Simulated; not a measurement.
**AlGaN₂ films: biaxial stress and wafer bow**

Plane-wave DFT, PBE, scalar-relativistic PAW potentials, cutoff 420 eV, no spin-orbit coupling; no spin polarisation. AlGaN₂ in space group P-4m2, a structure that wasn't matched to a measured phase, strained equally along a and b of the conventional cell, with c and the atoms relaxed within the symmetry (a film with c along the normal). Stress is the in-plane mean, tension positive.

| strain (%) | stress (GPa) | E − E(0) (meV/atom) |
| --- | --- | --- |
| -6.0 | -19.88 | 76.9 |
| -4.0 | ? | 32.5 |
| -2.0 | -5.66 | 7.7 |
| +0.0 | -0.01 | 0.0 |
| +2.0 | 4.85 | 6.9 |
| +4.0 | 9.03 | 26.4 |
| +6.0 | 12.69 | 56.5 |

Question: Fit the stress, get the biaxial modulus and predict the missing row.

Answer: A parabola through the given rows is σ = -0.03 + 2.699 ε -0.0996 ε² GPa (ε in %), so M = dσ/dε = 270 GPa at zero. It predicts -12.42 GPa at -4.0 %; the run gave -12.24 GPa. The miss is 0.18 GPa, so the fit holds. The negative square term means that the film is stiffer in compression than in tension. The energies check it: E/V = Mε² at small strain, and a cubic fit with V = 11.20 Å³/atom gives M = 265 GPa, in agreement.

Question: How much does a 50 nm film at +0.2 % strain bow a 300 mm Si(001) wafer 775 μm thick?

Answer: The fit, without its small constant, gives σ = 0.54 GPa. Stoney's formula, κ = 6σt_f/(M_s t_s²) with M_s = 180.5 GPa for Si(001) (literature), gives |κ| = 1.49×10⁻³ m⁻¹ and a bow κr²/2 = 16.8 μm at r = 150 mm, with the film side concave (tension pulls the edges up). This assumes a single-crystal or fully textured, unrelaxed film at 0 K.

Cost: about 2.8 core-minutes for the runs cited, on Arm Neoverse V2 (shared hosts).

The stress rises steadily from compression to tension, but its slope falls, and the energy cost is correspondingly larger at -6.0 % than at +6.0 %. This is ordinary bond anharmonicity: short-range repulsion steepens as the Al–N and Ga–N bonds are squeezed, while their restoring force weakens as they are stretched. At the small strain used for the wafer, this curvature hardly matters, and the bow follows the linear modulus.

A value of 270 GPa is well below what is known for c-plane wurtzite nitrides. The likely cause is the chosen structure, since P-4m2 suits a cation-ordered zincblende derivative strained in its cube plane. There, much of the deformation can be taken up by bending the tetrahedral bond angles, a softer response than stretching the bonds. A wurtzite AlGaN film with c along the normal would therefore probably bow the wafer more at equal strain. The bow estimate doesn't establish what strain growth and cooling on silicon would actually leave in the film.
